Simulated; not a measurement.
A crystal relaxed with r2SCAN has space group R-3m:H (No. 166) and a = 3.788 Å, c = 19.270 Å.

| atom | site | x | y | z |
| --- | --- | --- | --- | --- |
| In | 3a | 0.0000 | 0.0000 | 0.0000 |
| Xx | 3b | 0.6667 | 0.3333 | 0.8333 |
| S | 6c | 0.0000 | 0.0000 | 0.7442 |

r2SCAN gives an indirect gap of 0.40 eV, from k = (-0.096, 0.169, -0.266) to F; the least direct gap is 0.43 eV at F. The HSE06 gap is direct at F: 0.91 eV. Meshes: r2SCAN 8×8×8, HSE06 6×6×6.

Task: Which element is Xx?
A. Au
B. Li
C. Ag
D. Cu

Result: C. Xx is Ag: InAgS₂ (started from an entry of an open crystallographic database). In is surrounded by 6 S at 2.65 Å; Ag is surrounded by 6 S at 2.78 Å; S is surrounded by 3 In at 2.65 Å and 3 Ag at 2.78 Å.

The values are computed, spin-unpolarised, and not measurements.

No spin-orbit coupling is included; it can move band edges with weight on the heavy atoms by tenths of an eV.

Where an edge lies off the special points, it is a point of the mesh or the k point where a search put PBE's edge or least direct gap, reused for the other functionals, whose own edges may lie a little apart.

Coordinates of k points refer to the reciprocal vectors of the primitive cell of the runs.

Wall times with 4 atoms in the input: PBE band structure, 8.4 s; r2SCAN single point, 13 s; PBE relaxation, 24 s; r2SCAN relaxation, 61 s; HSE06 single point, 8.6 min. They ran on 2 threads (processor not recorded). This isn't a like-for-like benchmark. The program was a development build.
